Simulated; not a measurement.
Crystal: SiO2.

```
CELL_PARAMETERS angstrom
-2.47729 2.47729 3.65567
2.47729 -2.47729 3.65567
2.47729 2.47729 -3.65567
ATOMIC_POSITIONS crystal
Si 0.75000 0.25000 0.50000
Si 0.00000 0.00000 0.00000
O 0.87500 0.02821 0.65321
O 0.77821 0.12500 0.15321
O 0.97179 0.62500 0.84679
O 0.37500 0.22179 0.34679
```

The cell comes from a database or a generator and needn't be the stable form of this composition.

Base run:

```yaml
Program: an electronic-structure code
Functional: PBE
Potentials_or_basis: built-in PAW
Cutoff: 600 eV
Density_cutoff: 2400 eV
k_mesh: 8 × 8 × 8
Occupations: fermi-dirac, width 0.05 eV
Spin: no spin polarisation
```

Its results: band gap on the k mesh 5.93 eV, direct; pressure 4.4 GPa; largest force 0.271 eV/Å.

After a change of settings the same cell gave: band gap on the k mesh 5.94 eV, direct; pressure 5.6 GPa; largest force 0.278 eV/Å. Which change was it?
A. cutoff from 600 eV to 420 eV (not typed: the program's choice for these potentials); k mesh from 8 × 8 × 8 to 13 × 13 × 13
B. functional from PBE to BLYP; cutoff from 600 eV to 420 eV (not typed: the program's choice for these potentials)
C. potentials or basis from built-in PAW to JTH PAW; cutoff from 600 eV to 1380 eV (not typed: the program's choice for these potentials)

B.

BLYP binds less tightly than PBE, so the same cell stands under more pressure.

Caveats: the PAW data sets come from PBE, with cores solved anew for the run's functional, which leaves a small shift of forces and pressure (some runs).

Wall times with 6 atoms in the input: PBE single point (2 runs), 6.4 to 16 s each; BLYP band structure, 19 s; PBE band structure, 1.8 min. They ran on 2 threads of Arm Neoverse V2. Launch command: `dft run input.yaml --threads 2 --pin off --max-ram 5632MiB --backend cpu --events-out ev --progress --plain --runs-dir out`. Each time covers all that its run computed. The hosts were shared with other jobs. The program was a development build.
